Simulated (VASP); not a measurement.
# SnS: Mössbauer parameters, by functional and GGA

SnS, Pnma (no. 62), 8 atoms in the cell.

| Functional | GGA | LASPH | Quadrupole splitting of Sn (mm/s) | Time (s) |
|---|---|---|---|---|
| LDA | CA | .TRUE. | 0.920 | 25 |
| PBE | PE | .TRUE. | 0.936 | 28 |
| PBEsol | PS | .TRUE. | 0.912 | 24 |
| RPBE | RP | .TRUE. | 0.955 | 26 |
| r2SCAN | default | .TRUE. | 1.066 | 116 |
| SCAN | default | .TRUE. | 0.965 | 253 |
| TPSS | default | .TRUE. | 0.973 | 130 |
| PBE | PE | .FALSE. | 0.936 | 29 |

## Input of the first row

INCAR:
```
SYSTEM = SnS
GGA      = CA             ! functional
PREC     = Accurate       ! precision mode
ENCUT    = 400            ! plane-wave cutoff, eV
EDIFF    = 1E-7           ! SCF threshold, eV
LREAL    = .FALSE.        ! projectors in reciprocal space
LASPH    = .TRUE.         ! aspherical terms in the spheres
ALGO     = Normal         ! electronic algorithm
NELM     = 120            ! most SCF steps
LWAVE    = .FALSE.        ! write WAVECAR
LCHARG   = .FALSE.        ! write CHGCAR
ISMEAR   = 0              ! smearing method
SIGMA    = 0.02           ! smearing width, eV
KPAR     = 4            
LEFG     = .TRUE.       
QUAD_EFG = -132 -67.8    
```

KPOINTS:
```
k-points
0
Gamma
  3 6 6
```

POSCAR:
```
SnS
1.0
   11.2000000000      0.0000000000      0.0000000000
    0.0000000000      3.9870000000      0.0000000000
    0.0000000000      0.0000000000      4.3340000000
Sn S
4 4
Direct
    0.8806000000      0.7500000000      0.8802000000
    0.6194000000      0.2500000000      0.3802000000
    0.3806000000      0.7500000000      0.6198000000
    0.1194000000      0.2500000000      0.1198000000
    0.1492000000      0.7500000000      0.5207000000
    0.3508000000      0.2500000000      0.0207000000
    0.6492000000      0.7500000000      0.9793000000
    0.8508000000      0.2500000000      0.4793000000
```

Commands:
```
cat potpaw_LDA.64/Sn_d/POTCAR potpaw_LDA.64/S/POTCAR > POTCAR
mpirun -np 4 vasp_std > vasp.out
```

Changes of the last row against the first:
```
- GGA = CA
- LASPH = True
+ GGA = PE
+ LASPH = False
- cat potpaw_LDA.64/Sn_d/POTCAR potpaw_LDA.64/S/POTCAR > POTCAR
+ cat potpaw_PBE.64/Sn_d/POTCAR potpaw_PBE.64/S/POTCAR > POTCAR
```

VASP 6.6.1 took 25 s on 4 cores (Intel Xeon 6975P-C (Granite Rapids)), a shared host.
